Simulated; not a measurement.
## KI (distorted cell): a check of forces and pressure against finite differences

Program: an electronic-structure code through its Python package.

`run_fdcheck.py`
```python
"""Forces and pressure of KI against finite differences of the energy, distorted."""

import dft
import numpy as np

vectors0 = np.array([
    [0.0, 3.53278, 3.53278],
    [3.53278, 0.0, 3.53278],
    [3.53278, 3.53278, 0.0],
])
sites = [
    ("K", [0.9927, 0.04524, 0.98043]),
    ("I", [0.45075, 0.54033, 0.54557]),
]


def on_lattice(cell):
    crystal = dft.Crystal(lattice=dft.Lattice.of(cell))
    for symbol, position in sites:
        crystal = crystal.atom(symbol, position)
    return crystal

def solve(crystal):
    return (
        crystal.calculation()
        .functional(dft.Functional.R2SCAN)
        .occupations("fermi_dirac", width=0.05)
        .basis(650, xc_grid=2)
        .kpoints(3, 3, 3)
        .scf(tolerance=1e-09)
        .forces()
        .stress()
        .run(threads=1)
    ).report


centre = solve(on_lattice(vectors0))
start = on_lattice(vectors0)
# move one atom both ways along a Cartesian axis
print(f"force on atom 1 along x: analytic {centre['forces_ev_ang'][1][0]:.4f} eV/A")
for h in (0.005, 0.02):
    shift = np.eye(3)[0] * h @ np.linalg.inv(vectors0)
    plus, minus = (solve(start.move(1, to=np.array(sites[1][1]) + sign * shift))["lagrangian_ev"] for sign in (1, -1))
    print(f"  step {h} A: numerical {-(plus - minus) / (2 * h):.4f} eV/A")
# P = -dF/dV; the difference feels the change of the plane-wave count with the cell
volume = abs(np.linalg.det(vectors0))
larger, smaller = (solve(on_lattice(vectors0 * (1 + sign * 0.005) ** (1 / 3)))["lagrangian_ev"] for sign in (1, -1))
numerical = -(larger - smaller) / (0.01 * volume) * 160.21766
print(f"pressure: analytic {np.trace(centre['stress_gpa']) / 3:.3f}, numerical {numerical:.3f} GPa")
```

```console
$ python run_fdcheck.py
DeckWarning: output.stress: scf.convergence.dr2_threshold = 1e-9 eV is looser than the 2e-10 eV advised for a printed stress (1e-10 eV for each atom of the cell: 2). What an SCF threshold leaves in a stress goes as its square root, and in the free energy as [...]
force on atom 1 along x: analytic -0.2667 eV/A
  step 0.005 A: numerical -0.2667 eV/A
  step 0.02 A: numerical -0.2670 eV/A
pressure: analytic 0.528, numerical 0.529 GPa
```
(Warnings from the package without file and line, shortened.)

The k-point mesh is coarse, and energy and stress weren't tested for convergence. Pressure is positive in compression. The cell is a database structure, distorted on purpose. The central difference errs as the square of the step, so the shorter step is the fairer test; what remains comes from the finite grid and the SCF threshold. Finished in 50 s on 1 thread of Arm Neoverse V1 (shared host), peak memory 0.47 GiB.
